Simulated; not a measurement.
# Band table of CuI

```
Cu I
1.0
     4.31000    0.00000    0.00000
    -2.15500    3.73257    0.00000
     0.00000    0.00000    7.09000
Cu I
2 2
Direct
  0.33333 0.66667 0.00000
  0.66667 0.33333 0.50000
  0.33333 0.66667 0.38500
  0.66667 0.33333 0.88500
```

Atom numbers follow the list: Cu1, Cu2, I3, I4.

The cell comes from COD entry 9008867, which wasn't checked; take it as a given geometry.

Spin–orbit coupling is left out, though it moves levels of the heavy atoms by tenths of an eV or more.

Theory: DFT, PBEsol, all-electron LAPW, scalar-relativistic.

The runs use a Γ-centred 11×11×6 k mesh, Fermi–Dirac smearing of 0.03 eV, basis error target 1 meV/atom, no spin polarisation.

Path points, in fractions of the reciprocal vectors: Γ (0.000, 0.000, 0.000), M (0.500, 0.000, 0.000), K (0.333, 0.333, 0.000), A (0.000, 0.000, 0.500), L (0.500, 0.000, 0.500), H (0.333, 0.333, 0.500). Levels in eV from the valence-band top; bands 27 to 51, counted from the lowest band of the run. The gap is 0.99 eV, direct at Γ.

```
# k(1/Å) point b27 b28 b29 b30 b31 b32 b33 b34 b35 b36 b37 b38 b39 b40 b41 b42 b43 b44 b45 b46 b47 b48 b49 b50 b51
0.000 Γ -13.95 -13.45 -5.40 -3.66 -3.66 -3.61 -3.61 -3.44 -1.85 -1.85 -1.75 -1.75 -1.69 -0.60 -0.60 -0.16 0.00 0.00 0.99 1.81 4.82 4.82 4.97 5.89 5.89
0.060 - -13.95 -13.45 -5.39 -3.68 -3.67 -3.63 -3.61 -3.44 -1.86 -1.85 -1.75 -1.75 -1.69 -0.64 -0.62 -0.17 -0.07 -0.01 1.08 1.88 4.76 4.84 5.00 5.87 5.93
0.120 - -13.93 -13.44 -5.37 -3.75 -3.69 -3.67 -3.60 -3.43 -1.86 -1.86 -1.76 -1.74 -1.68 -0.75 -0.66 -0.24 -0.18 -0.04 1.29 2.05 4.63 4.91 5.07 5.80 6.03
0.180 - -13.91 -13.42 -5.33 -3.85 -3.78 -3.68 -3.60 -3.43 -1.87 -1.86 -1.76 -1.74 -1.68 -0.89 -0.72 -0.42 -0.22 -0.09 1.55 2.28 4.49 5.02 5.15 5.73 6.20
0.240 - -13.87 -13.40 -5.28 -3.99 -3.90 -3.69 -3.59 -3.43 -1.89 -1.86 -1.78 -1.74 -1.67 -1.04 -0.80 -0.60 -0.27 -0.15 1.82 2.52 4.37 5.15 5.17 5.75 6.43
0.301 - -13.83 -13.38 -5.22 -4.15 -4.04 -3.70 -3.58 -3.43 -1.91 -1.86 -1.79 -1.74 -1.66 -1.18 -0.89 -0.77 -0.34 -0.22 2.07 2.70 4.34 5.12 5.29 5.92 6.42
0.361 - -13.78 -13.36 -5.15 -4.31 -4.19 -3.71 -3.58 -3.43 -1.92 -1.86 -1.80 -1.74 -1.64 -1.31 -0.98 -0.92 -0.41 -0.30 2.30 2.79 4.39 5.03 5.42 6.19 6.26
0.421 - -13.73 -13.33 -5.09 -4.47 -4.35 -3.72 -3.57 -3.44 -1.94 -1.86 -1.81 -1.73 -1.63 -1.41 -1.07 -1.06 -0.50 -0.39 2.47 2.80 4.46 4.96 5.51 6.24 6.54
0.481 - -13.67 -13.31 -5.07 -4.60 -4.47 -3.73 -3.57 -3.45 -1.95 -1.85 -1.83 -1.73 -1.62 -1.50 -1.19 -1.16 -0.59 -0.47 2.61 2.77 4.44 4.98 5.57 6.37 6.84
0.541 - -13.61 -13.29 -5.11 -4.71 -4.51 -3.74 -3.57 -3.48 -1.96 -1.84 -1.84 -1.73 -1.61 -1.56 -1.32 -1.24 -0.67 -0.55 2.68 2.73 4.35 5.08 5.59 6.61 6.83
0.601 - -13.56 -13.27 -5.20 -4.83 -4.47 -3.74 -3.57 -3.51 -1.96 -1.85 -1.83 -1.72 -1.64 -1.57 -1.43 -1.30 -0.76 -0.62 2.66 2.76 4.24 5.21 5.59 6.75 6.91
0.661 - -13.51 -13.26 -5.30 -4.94 -4.39 -3.75 -3.57 -3.55 -1.95 -1.86 -1.82 -1.72 -1.68 -1.57 -1.52 -1.36 -0.83 -0.68 2.62 2.78 4.14 5.35 5.58 6.68 7.11
0.721 - -13.46 -13.25 -5.37 -5.02 -4.30 -3.75 -3.59 -3.57 -1.93 -1.87 -1.81 -1.72 -1.71 -1.63 -1.53 -1.40 -0.88 -0.73 2.59 2.79 4.06 5.49 5.57 6.60 7.24
0.782 - -13.44 -13.25 -5.42 -5.06 -4.23 -3.76 -3.63 -3.57 -1.91 -1.87 -1.80 -1.73 -1.72 -1.69 -1.52 -1.43 -0.92 -0.76 2.58 2.79 4.01 5.56 5.61 6.51 7.30
0.842 M -13.43 -13.25 -5.44 -5.08 -4.21 -3.76 -3.65 -3.57 -1.90 -1.87 -1.80 -1.74 -1.72 -1.72 -1.52 -1.44 -0.93 -0.77 2.57 2.79 3.99 5.55 5.65 6.47 7.32
0.876 - -13.43 -13.25 -5.44 -5.08 -4.21 -3.77 -3.65 -3.57 -1.90 -1.87 -1.80 -1.75 -1.71 -1.71 -1.52 -1.44 -0.94 -0.77 2.59 2.81 3.99 5.54 5.65 6.50 7.31
0.911 - -13.42 -13.25 -5.43 -5.07 -4.20 -3.79 -3.66 -3.58 -1.90 -1.87 -1.80 -1.77 -1.71 -1.71 -1.52 -1.44 -0.95 -0.79 2.66 2.86 3.98 5.50 5.65 6.57 7.29
0.946 - -13.42 -13.25 -5.41 -5.06 -4.19 -3.83 -3.68 -3.60 -1.90 -1.87 -1.81 -1.79 -1.70 -1.70 -1.52 -1.44 -0.97 -0.81 2.77 2.94 3.96 5.45 5.64 6.66 7.26
0.981 - -13.41 -13.25 -5.39 -5.05 -4.19 -3.88 -3.70 -3.62 -1.90 -1.88 -1.81 -1.81 -1.69 -1.69 -1.52 -1.43 -1.00 -0.84 2.91 3.05 3.94 5.42 5.63 6.77 7.22
1.015 - -13.40 -13.25 -5.36 -5.03 -4.18 -3.94 -3.74 -3.64 -1.90 -1.88 -1.83 -1.82 -1.69 -1.68 -1.52 -1.43 -1.04 -0.87 3.08 3.17 3.90 5.41 5.62 6.88 7.16
1.050 - -13.39 -13.25 -5.32 -5.01 -4.17 -4.00 -3.79 -3.65 -1.90 -1.89 -1.85 -1.83 -1.68 -1.66 -1.51 -1.42 -1.08 -0.90 3.28 3.29 3.87 5.43 5.61 7.00 7.10
1.085 - -13.38 -13.25 -5.28 -4.99 -4.19 -4.04 -3.85 -3.67 -1.90 -1.90 -1.86 -1.84 -1.68 -1.64 -1.52 -1.41 -1.12 -0.94 3.41 3.49 3.84 5.49 5.61 7.02 7.11
1.119 - -13.37 -13.26 -5.23 -4.97 -4.25 -4.05 -3.91 -3.69 -1.92 -1.90 -1.87 -1.85 -1.67 -1.62 -1.52 -1.39 -1.16 -0.98 3.49 3.70 3.84 5.58 5.62 6.94 7.21
1.154 - -13.36 -13.26 -5.18 -4.95 -4.33 -4.03 -3.97 -3.71 -1.93 -1.90 -1.88 -1.86 -1.67 -1.60 -1.52 -1.38 -1.20 -1.02 3.51 3.88 3.90 5.66 5.69 6.84 7.29
1.189 - -13.35 -13.26 -5.12 -4.94 -4.41 -4.02 -4.01 -3.74 -1.94 -1.90 -1.88 -1.87 -1.66 -1.58 -1.52 -1.35 -1.23 -1.06 3.50 3.96 4.06 5.74 5.83 6.74 7.31
1.223 - -13.33 -13.27 -5.07 -4.93 -4.49 -4.06 -3.97 -3.77 -1.95 -1.90 -1.89 -1.87 -1.65 -1.56 -1.53 -1.33 -1.26 -1.11 3.47 4.04 4.18 5.87 5.97 6.64 7.27
1.258 - -13.32 -13.27 -5.01 -4.92 -4.56 -4.10 -3.94 -3.80 -1.96 -1.90 -1.89 -1.88 -1.65 -1.54 -1.53 -1.30 -1.28 -1.15 3.45 4.12 4.24 6.05 6.10 6.54 7.21
1.293 - -13.31 -13.28 -4.97 -4.93 -4.61 -4.12 -3.90 -3.83 -1.97 -1.89 -1.89 -1.88 -1.65 -1.53 -1.53 -1.29 -1.27 -1.20 3.43 4.18 4.25 6.21 6.23 6.45 7.16
1.328 K -13.29 -13.29 -4.94 -4.94 -4.63 -4.12 -3.87 -3.87 -1.97 -1.89 -1.89 -1.88 -1.65 -1.53 -1.53 -1.29 -1.24 -1.24 3.42 4.23 4.23 6.28 6.28 6.42 7.13
1.397 - -13.32 -13.27 -4.98 -4.95 -4.56 -4.11 -3.94 -3.79 -1.96 -1.89 -1.89 -1.88 -1.65 -1.55 -1.51 -1.34 -1.23 -1.16 3.45 4.11 4.28 6.09 6.21 6.34 7.10
1.466 - -13.36 -13.26 -5.01 -4.99 -4.42 -4.11 -3.97 -3.71 -1.96 -1.89 -1.87 -1.86 -1.66 -1.59 -1.49 -1.41 -1.16 -1.08 3.53 3.93 4.25 5.79 5.94 6.38 6.96
1.536 - -13.41 -13.25 -5.04 -4.99 -4.27 -4.20 -3.92 -3.64 -1.96 -1.89 -1.84 -1.82 -1.67 -1.62 -1.47 -1.46 -1.07 -0.98 3.67 3.74 4.16 5.40 5.78 6.44 6.73
1.605 - -13.46 -13.25 -5.03 -4.95 -4.31 -4.12 -3.84 -3.57 -1.96 -1.88 -1.82 -1.76 -1.65 -1.64 -1.51 -1.41 -0.97 -0.88 3.54 3.85 4.03 5.04 5.65 6.35 6.69
1.675 - -13.53 -13.26 -5.01 -4.87 -4.40 -3.99 -3.77 -3.52 -1.95 -1.88 -1.82 -1.73 -1.62 -1.58 -1.55 -1.35 -0.85 -0.77 3.33 3.86 4.08 4.73 5.57 6.11 6.85
1.744 - -13.59 -13.28 -5.00 -4.75 -4.45 -3.89 -3.71 -3.48 -1.95 -1.88 -1.81 -1.73 -1.59 -1.55 -1.45 -1.28 -0.73 -0.67 3.11 3.68 4.34 4.47 5.51 5.89 6.96
1.814 - -13.66 -13.30 -5.02 -4.59 -4.43 -3.81 -3.67 -3.45 -1.94 -1.88 -1.81 -1.73 -1.61 -1.48 -1.30 -1.18 -0.60 -0.56 2.87 3.48 4.29 4.61 5.48 5.72 6.80
1.883 - -13.73 -13.33 -5.08 -4.41 -4.33 -3.75 -3.64 -3.43 -1.93 -1.88 -1.80 -1.74 -1.63 -1.38 -1.16 -1.04 -0.47 -0.46 2.60 3.26 4.20 4.87 5.45 5.62 6.71
1.952 - -13.79 -13.36 -5.16 -4.22 -4.19 -3.71 -3.62 -3.43 -1.91 -1.87 -1.79 -1.74 -1.65 -1.25 -1.03 -0.87 -0.38 -0.33 2.31 3.00 4.20 5.06 5.39 5.60 6.71
2.022 - -13.85 -13.39 -5.24 -4.03 -4.03 -3.68 -3.61 -3.43 -1.89 -1.87 -1.78 -1.74 -1.66 -1.11 -0.90 -0.69 -0.31 -0.22 2.00 2.71 4.27 5.12 5.31 5.62 6.60
2.091 - -13.89 -13.41 -5.31 -3.89 -3.87 -3.67 -3.61 -3.43 -1.88 -1.86 -1.77 -1.74 -1.67 -0.95 -0.77 -0.49 -0.24 -0.12 1.68 2.41 4.41 5.05 5.20 5.68 6.31
2.161 - -13.93 -13.43 -5.36 -3.77 -3.74 -3.66 -3.61 -3.43 -1.87 -1.86 -1.76 -1.74 -1.68 -0.79 -0.68 -0.29 -0.19 -0.05 1.37 2.11 4.59 4.94 5.10 5.77 6.08
2.230 - -13.95 -13.44 -5.39 -3.69 -3.67 -3.64 -3.61 -3.44 -1.86 -1.85 -1.75 -1.75 -1.69 -0.66 -0.62 -0.18 -0.09 -0.01 1.11 1.90 4.75 4.85 5.01 5.86 5.94
2.299 Γ -13.95 -13.45 -5.40 -3.66 -3.66 -3.61 -3.61 -3.44 -1.85 -1.85 -1.75 -1.75 -1.69 -0.60 -0.60 -0.16 0.00 0.00 0.99 1.81 4.82 4.82 4.97 5.89 5.89
2.331 - -13.95 -13.45 -5.40 -3.66 -3.66 -3.61 -3.61 -3.44 -1.85 -1.85 -1.75 -1.75 -1.69 -0.60 -0.60 -0.18 0.00 0.00 1.02 1.82 4.82 4.82 4.96 5.89 5.89
2.363 - -13.95 -13.46 -5.38 -3.66 -3.66 -3.61 -3.61 -3.47 -1.85 -1.85 -1.75 -1.75 -1.68 -0.60 -0.60 -0.24 -0.01 -0.01 1.09 1.82 4.83 4.83 4.93 5.87 5.87
2.394 - -13.94 -13.46 -5.35 -3.66 -3.66 -3.61 -3.61 -3.50 -1.85 -1.85 -1.75 -1.75 -1.67 -0.59 -0.59 -0.32 -0.02 -0.02 1.20 1.83 4.83 4.83 4.88 5.84 5.84
2.426 - -13.93 -13.48 -5.31 -3.66 -3.66 -3.62 -3.62 -3.55 -1.85 -1.85 -1.75 -1.75 -1.65 -0.58 -0.58 -0.41 -0.03 -0.03 1.33 1.85 4.82 4.85 4.85 5.80 5.80
2.458 - -13.92 -13.49 -5.27 -3.66 -3.66 -3.62 -3.62 -3.61 -1.84 -1.84 -1.75 -1.75 -1.63 -0.56 -0.56 -0.50 -0.05 -0.05 1.46 1.87 4.76 4.86 4.86 5.75 5.75
2.489 - -13.90 -13.51 -5.21 -3.68 -3.66 -3.66 -3.62 -3.62 -1.84 -1.84 -1.75 -1.75 -1.60 -0.60 -0.55 -0.55 -0.07 -0.07 1.60 1.89 4.71 4.88 4.88 5.69 5.69
2.521 - -13.89 -13.53 -5.14 -3.76 -3.66 -3.66 -3.62 -3.62 -1.83 -1.83 -1.76 -1.76 -1.57 -0.69 -0.53 -0.53 -0.10 -0.10 1.74 1.92 4.66 4.90 4.90 5.63 5.63
2.553 - -13.87 -13.55 -5.07 -3.85 -3.66 -3.66 -3.63 -3.63 -1.83 -1.83 -1.76 -1.76 -1.53 -0.78 -0.50 -0.50 -0.13 -0.13 1.86 1.95 4.64 4.93 4.93 5.57 5.57
2.584 - -13.85 -13.58 -4.99 -3.95 -3.65 -3.65 -3.63 -3.63 -1.82 -1.82 -1.76 -1.76 -1.49 -0.87 -0.48 -0.48 -0.16 -0.16 1.96 1.98 4.65 4.96 4.96 5.50 5.50
2.616 - -13.82 -13.60 -4.90 -4.05 -3.65 -3.65 -3.63 -3.63 -1.82 -1.82 -1.77 -1.77 -1.45 -0.95 -0.45 -0.45 -0.19 -0.19 2.02 2.04 4.69 5.00 5.00 5.44 5.44
2.648 - -13.80 -13.63 -4.80 -4.16 -3.65 -3.65 -3.63 -3.63 -1.81 -1.81 -1.77 -1.77 -1.40 -1.03 -0.42 -0.42 -0.22 -0.22 2.05 2.09 4.77 5.04 5.04 5.37 5.37
2.679 - -13.77 -13.66 -4.70 -4.27 -3.65 -3.65 -3.64 -3.64 -1.80 -1.80 -1.78 -1.78 -1.35 -1.10 -0.39 -0.39 -0.25 -0.25 2.08 2.12 4.88 5.08 5.08 5.31 5.31
2.711 - -13.74 -13.69 -4.60 -4.38 -3.64 -3.64 -3.64 -3.64 -1.80 -1.80 -1.78 -1.78 -1.29 -1.17 -0.36 -0.36 -0.29 -0.29 2.11 2.14 5.02 5.13 5.13 5.25 5.25
2.743 A -13.72 -13.72 -4.49 -4.49 -3.64 -3.64 -3.64 -3.64 -1.79 -1.79 -1.79 -1.79 -1.23 -1.23 -0.32 -0.32 -0.32 -0.32 2.13 2.13 5.19 5.19 5.19 5.19 5.19
2.803 - -13.71 -13.71 -4.49 -4.49 -3.65 -3.65 -3.64 -3.64 -1.79 -1.79 -1.79 -1.79 -1.23 -1.23 -0.36 -0.36 -0.34 -0.34 2.19 2.19 4.97 4.97 5.22 5.22 5.37
2.863 - -13.70 -13.70 -4.51 -4.51 -3.68 -3.68 -3.64 -3.64 -1.79 -1.79 -1.79 -1.79 -1.23 -1.23 -0.47 -0.47 -0.37 -0.37 2.35 2.35 4.74 4.74 5.31 5.31 5.50
2.923 - -13.68 -13.68 -4.54 -4.54 -3.71 -3.71 -3.64 -3.64 -1.80 -1.80 -1.79 -1.79 -1.23 -1.23 -0.61 -0.61 -0.43 -0.43 2.58 2.58 4.53 4.53 5.45 5.45 5.58
2.983 - -13.65 -13.65 -4.59 -4.59 -3.75 -3.75 -3.64 -3.64 -1.80 -1.80 -1.79 -1.79 -1.24 -1.24 -0.76 -0.76 -0.50 -0.50 2.80 2.80 4.36 4.36 5.61 5.61 5.64
3.043 - -13.62 -13.62 -4.66 -4.66 -3.77 -3.77 -3.65 -3.65 -1.81 -1.81 -1.80 -1.80 -1.26 -1.26 -0.89 -0.89 -0.58 -0.58 2.95 2.95 4.27 4.27 5.64 5.64 5.87
3.103 - -13.58 -13.58 -4.77 -4.77 -3.78 -3.78 -3.65 -3.65 -1.81 -1.81 -1.80 -1.80 -1.29 -1.29 -0.99 -0.99 -0.67 -0.67 2.99 2.99 4.26 4.26 5.73 5.73 6.11
3.163 - -13.54 -13.54 -4.89 -4.89 -3.77 -3.77 -3.65 -3.65 -1.82 -1.82 -1.80 -1.80 -1.36 -1.36 -1.05 -1.05 -0.76 -0.76 2.94 2.94 4.26 4.26 5.92 5.92 6.35
3.224 - -13.49 -13.49 -5.02 -5.02 -3.75 -3.75 -3.65 -3.65 -1.82 -1.82 -1.79 -1.79 -1.43 -1.43 -1.08 -1.08 -0.84 -0.84 2.85 2.85 4.22 4.22 6.21 6.21 6.58
3.284 - -13.45 -13.45 -5.15 -5.15 -3.72 -3.72 -3.65 -3.65 -1.82 -1.82 -1.79 -1.79 -1.51 -1.51 -1.10 -1.10 -0.92 -0.92 2.74 2.74 4.15 4.15 6.55 6.55 6.76
3.344 - -13.42 -13.42 -5.27 -5.27 -3.69 -3.69 -3.66 -3.66 -1.82 -1.82 -1.79 -1.79 -1.58 -1.58 -1.10 -1.10 -0.99 -0.99 2.65 2.65 4.05 4.05 6.88 6.88 6.90
3.404 - -13.38 -13.38 -5.37 -5.37 -3.66 -3.66 -3.66 -3.66 -1.82 -1.82 -1.78 -1.78 -1.64 -1.64 -1.11 -1.11 -1.05 -1.05 2.57 2.57 3.97 3.97 6.99 6.99 7.12
3.464 - -13.36 -13.36 -5.45 -5.45 -3.66 -3.66 -3.63 -3.63 -1.81 -1.81 -1.78 -1.78 -1.69 -1.69 -1.11 -1.11 -1.09 -1.09 2.51 2.51 3.89 3.89 7.04 7.04 7.25
3.524 - -13.34 -13.34 -5.50 -5.50 -3.66 -3.66 -3.62 -3.62 -1.79 -1.79 -1.77 -1.77 -1.73 -1.73 -1.12 -1.12 -1.11 -1.11 2.48 2.48 3.85 3.85 7.07 7.07 7.31
3.584 L -13.34 -13.34 -5.51 -5.51 -3.66 -3.66 -3.61 -3.61 -1.78 -1.78 -1.77 -1.77 -1.74 -1.74 -1.13 -1.13 -1.11 -1.11 2.47 2.47 3.83 3.83 7.08 7.08 7.33
3.619 - -13.34 -13.34 -5.51 -5.51 -3.69 -3.69 -3.60 -3.60 -1.79 -1.79 -1.77 -1.77 -1.74 -1.74 -1.15 -1.15 -1.10 -1.10 2.48 2.48 3.84 3.84 6.96 6.96 7.43
3.654 - -13.34 -13.34 -5.50 -5.50 -3.73 -3.73 -3.57 -3.57 -1.80 -1.80 -1.76 -1.76 -1.74 -1.74 -1.18 -1.18 -1.08 -1.08 2.52 2.52 3.87 3.87 6.78 6.78 7.58
3.688 - -13.33 -13.33 -5.49 -5.49 -3.78 -3.78 -3.55 -3.55 -1.81 -1.81 -1.76 -1.76 -1.73 -1.73 -1.21 -1.21 -1.07 -1.07 2.59 2.59 3.92 3.92 6.58 6.58 7.70
3.723 - -13.33 -13.33 -5.48 -5.48 -3.84 -3.84 -3.53 -3.53 -1.82 -1.82 -1.76 -1.76 -1.72 -1.72 -1.25 -1.25 -1.06 -1.06 2.67 2.67 4.00 4.00 6.38 6.38 7.77
3.758 - -13.33 -13.33 -5.46 -5.46 -3.91 -3.91 -3.51 -3.51 -1.83 -1.83 -1.76 -1.76 -1.71 -1.71 -1.29 -1.29 -1.06 -1.06 2.76 2.76 4.10 4.10 6.19 6.19 7.80
3.793 - -13.32 -13.32 -5.43 -5.43 -3.98 -3.98 -3.49 -3.49 -1.85 -1.85 -1.75 -1.75 -1.70 -1.70 -1.33 -1.33 -1.05 -1.05 2.85 2.85 4.22 4.22 6.02 6.02 7.77
3.827 - -13.32 -13.32 -5.41 -5.41 -4.05 -4.05 -3.48 -3.48 -1.86 -1.86 -1.75 -1.75 -1.69 -1.69 -1.36 -1.36 -1.05 -1.05 2.93 2.93 4.37 4.37 5.86 5.86 7.71
3.862 - -13.31 -13.31 -5.38 -5.38 -4.13 -4.13 -3.47 -3.47 -1.88 -1.88 -1.75 -1.75 -1.67 -1.67 -1.40 -1.40 -1.04 -1.04 3.00 3.00 4.54 4.54 5.73 5.73 7.62
3.897 - -13.31 -13.31 -5.36 -5.36 -4.20 -4.20 -3.46 -3.46 -1.89 -1.89 -1.75 -1.75 -1.66 -1.66 -1.43 -1.43 -1.04 -1.04 3.06 3.06 4.72 4.72 5.63 5.63 7.54
3.931 - -13.30 -13.30 -5.33 -5.33 -4.26 -4.26 -3.45 -3.45 -1.90 -1.90 -1.74 -1.74 -1.65 -1.65 -1.45 -1.45 -1.04 -1.04 3.10 3.10 4.87 4.87 5.56 5.56 7.48
3.966 - -13.30 -13.30 -5.31 -5.31 -4.31 -4.31 -3.45 -3.45 -1.91 -1.91 -1.74 -1.74 -1.63 -1.63 -1.48 -1.48 -1.04 -1.04 3.13 3.13 4.98 4.98 5.55 5.55 7.46
4.001 - -13.29 -13.29 -5.29 -5.29 -4.35 -4.35 -3.44 -3.44 -1.92 -1.92 -1.74 -1.74 -1.62 -1.62 -1.50 -1.50 -1.04 -1.04 3.15 3.15 5.03 5.03 5.58 5.58 7.49
4.035 - -13.29 -13.29 -5.28 -5.28 -4.38 -4.38 -3.44 -3.44 -1.92 -1.92 -1.74 -1.74 -1.61 -1.61 -1.51 -1.51 -1.04 -1.04 3.16 3.16 5.05 5.05 5.61 5.61 7.60
4.070 H -13.29 -13.29 -5.28 -5.28 -4.38 -4.38 -3.44 -3.44 -1.92 -1.92 -1.74 -1.74 -1.61 -1.61 -1.52 -1.52 -1.04 -1.04 3.16 3.16 5.05 5.05 5.63 5.63 7.73
4.140 - -13.29 -13.29 -5.29 -5.29 -4.35 -4.35 -3.44 -3.44 -1.92 -1.92 -1.74 -1.74 -1.62 -1.62 -1.50 -1.50 -1.04 -1.04 3.16 3.16 5.04 5.04 5.59 5.59 7.37
4.209 - -13.31 -13.31 -5.30 -5.30 -4.28 -4.28 -3.46 -3.46 -1.90 -1.90 -1.74 -1.74 -1.64 -1.64 -1.46 -1.46 -1.04 -1.04 3.15 3.15 5.00 5.00 5.56 5.56 6.99
4.278 - -13.33 -13.33 -5.30 -5.30 -4.18 -4.18 -3.48 -3.48 -1.87 -1.87 -1.75 -1.75 -1.65 -1.65 -1.41 -1.41 -1.04 -1.04 3.16 3.16 4.89 4.89 5.59 5.59 6.68
4.348 - -13.36 -13.36 -5.26 -5.26 -4.08 -4.08 -3.51 -3.51 -1.85 -1.85 -1.76 -1.76 -1.63 -1.63 -1.35 -1.35 -1.03 -1.03 3.18 3.18 4.75 4.75 5.61 5.61 6.50
4.417 - -13.40 -13.40 -5.20 -5.20 -3.99 -3.99 -3.55 -3.55 -1.83 -1.83 -1.77 -1.77 -1.58 -1.58 -1.28 -1.28 -1.02 -1.02 3.23 3.23 4.60 4.60 5.55 5.55 6.49
4.487 - -13.44 -13.44 -5.10 -5.10 -3.91 -3.91 -3.59 -3.59 -1.82 -1.82 -1.79 -1.79 -1.50 -1.50 -1.20 -1.20 -0.98 -0.98 3.28 3.28 4.44 4.44 5.45 5.45 6.57
4.556 - -13.49 -13.49 -4.98 -4.98 -3.85 -3.85 -3.62 -3.62 -1.82 -1.82 -1.79 -1.79 -1.41 -1.41 -1.13 -1.13 -0.92 -0.92 3.32 3.32 4.28 4.28 5.39 5.39 6.61
4.626 - -13.54 -13.54 -4.85 -4.85 -3.82 -3.82 -3.64 -3.64 -1.81 -1.81 -1.80 -1.80 -1.33 -1.33 -1.06 -1.06 -0.81 -0.81 3.32 3.32 4.16 4.16 5.39 5.39 6.49
4.695 - -13.59 -13.59 -4.73 -4.73 -3.79 -3.79 -3.65 -3.65 -1.81 -1.81 -1.80 -1.80 -1.28 -1.28 -0.97 -0.97 -0.69 -0.69 3.21 3.21 4.13 4.13 5.43 5.43 6.23
4.764 - -13.63 -13.63 -4.63 -4.63 -3.77 -3.77 -3.65 -3.65 -1.80 -1.80 -1.80 -1.80 -1.25 -1.25 -0.83 -0.83 -0.57 -0.57 2.98 2.98 4.24 4.24 5.48 5.48 5.91
4.834 - -13.67 -13.67 -4.56 -4.56 -3.73 -3.73 -3.64 -3.64 -1.80 -1.80 -1.79 -1.79 -1.24 -1.24 -0.67 -0.67 -0.47 -0.47 2.70 2.70 4.43 4.43 5.47 5.47 5.66
4.903 - -13.69 -13.69 -4.51 -4.51 -3.69 -3.69 -3.64 -3.64 -1.79 -1.79 -1.79 -1.79 -1.23 -1.23 -0.51 -0.51 -0.39 -0.39 2.42 2.42 4.67 4.67 5.35 5.35 5.53
4.973 - -13.71 -13.71 -4.49 -4.49 -3.65 -3.65 -3.64 -3.64 -1.79 -1.79 -1.79 -1.79 -1.23 -1.23 -0.38 -0.38 -0.34 -0.34 2.21 2.21 4.93 4.93 5.23 5.23 5.40
5.042 A -13.72 -13.72 -4.49 -4.49 -3.64 -3.64 -3.64 -3.64 -1.79 -1.79 -1.79 -1.79 -1.23 -1.23 -0.32 -0.32 -0.32 -0.32 2.13 2.13 5.19 5.19 5.19 5.19 5.19
```

Run time: the run behind this (4 atoms in its input) took 5.4 min on one thread of Arm Neoverse V2, with a peak memory of 0.76 GiB. Launch command: `dft run input.yaml --threads 1 --pin off --max-ram 6144MiB --backend cpu --events-out ev --progress --plain --runs-dir out`. The host was shared with other jobs. The program was a development build.
